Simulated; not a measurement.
# HfS2: equation of state with PBEsol

HfS2:

```
CELL_PARAMETERS angstrom
3.63966 0.00000 0.00000
-1.81983 3.15204 0.00000
0.00000 0.00000 6.05556
ATOMIC_POSITIONS crystal
Hf 0.00000 0.00000 0.00000
S 0.33333 0.66667 0.23605
S 0.66667 0.33333 0.76395
```

The cell is a database's computed one.

| Quantity | Value |
| --- | --- |
| Program | unnamed code |
| Task | equation of state |
| Functional | PBEsol |
| Potentials or basis | all-electron LAPW, scalar-relativistic |
| Basis error allowed | 0.001 eV/atom |
| k mesh | 8 × 8 × 5 |
| Occupations | fermi-dirac, width 0.05 eV |
| Spin | no spin polarisation |

```
Equilibrium volume                        : 22.80 Å³/atom
Bulk modulus at fixed shape and positions : 97 GPa
Pressure derivative of the bulk modulus   : 4.0
```

Energy against volume, from the lowest point:
| volume (Å³/atom) | energy (meV/atom) |
| --- | --- |
| 21.768 | 15.22 |
| 22.231 | 4.38 |
| 22.694 | 0.00 |
| 23.157 | 1.44 |
| 23.620 | 8.15 |
| 24.084 | 19.62 |
| 24.547 | 35.37 |

All runs of the series together: 2.4 min on 2 threads of Intel(R) Xeon(R) Processor @ 2.50GHz (Skylake/Cascade Lake) (shared host).

Caveat: the cell was scaled at fixed shape and fractional positions, which overstates the stiffness of a crystal with free parameters, most of all of layers and chains; this functional lacks dispersion, which binds the layers, so the pressure and a relaxed spacing across them are unreliable. The run has no spin-orbit coupling, so splittings on Hf are missing.
